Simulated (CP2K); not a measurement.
Crystal: TiO.

```
Ti O
1.0
     3.03100    0.00000    0.00000
    -1.51550    2.62492    0.00000
     0.00000    0.00000    3.23770
Ti O
1 1
Direct
  0.66667 0.33333 0.00000
  0.00000 0.00000 0.50000
```

| Property | Result |
| --- | --- |
| Program | CP2K 2026.2 |
| Task | single point |
| Functional | PBEsol |
| Potentials or basis | POTENTIAL_UZH Ti GTH-PBE-q12, O GTH-PBE-q6; TZVP-MOLOPT-PBE-GTH basis |
| Density cutoff | 8163 eV |
| k mesh | 10 × 10 × 8 |
| Occupations | fermi-dirac, width 0.05 eV |
| Spin | no spin polarisation |

On this cell: pressure -39.8 GPa; largest force 0.010 eV/Å; band gap on the k mesh none (metal or under the smearing width).

The same run follows on a disturbed copy (atoms moved at random, drawn with an rms of 0.05 Å):

```
Ti O
1.0
     3.03100    0.00000    0.00000
    -1.51550    2.62492    0.00000
     0.00000    0.00000    3.23770
Ti O
1 1
Cartesian
  1.4977 0.9271 -0.0247
  0.0125 -0.0104 1.6177
```

Problem. What changes?

Solution. The energy (extrapolated to zero smearing) moves by +2.3 meV/atom; pressure -39.5 GPa; largest force 0.175 eV/Å; band gap on the k mesh 0.15 eV, direct.

Forces on the atoms (eV/Å):
```
Ti   0.057 -0.103 -0.003
O   -0.101  0.141  0.016
```

Stress tensor (GPa, compression positive):
```
-31.25  -0.95   0.05
 -0.95 -34.68  -0.13
  0.05  -0.13 -52.71
```

The forces don't sum to zero, so they hold noise of the program's grid.

Caveats: the potentials were made for another functional, which shifts forces and pressure; the basis of atomic orbitals isn't converged, which shifts pressures, moduli and gaps; the pressure on the cell as given is tens of GPa (some runs); semilocal functionals often make such compounds metallic where correlation or magnetic order opens a gap, which also shifts bond lengths (some runs); the cell as given lies far from equilibrium (some runs).

A k mesh can miss the band edges.

Of two timed runs behind this (PBEsol single point; inputs of 2 atoms), the shorter took 91 s of wall time and the longer 1.7 min, on one thread of Arm Neoverse V2. Launch command: `OMP_NUM_THREADS=1 cp2k.psmp -i tio_scf.inp -o tio_scf.out`. The hosts were shared with other jobs.
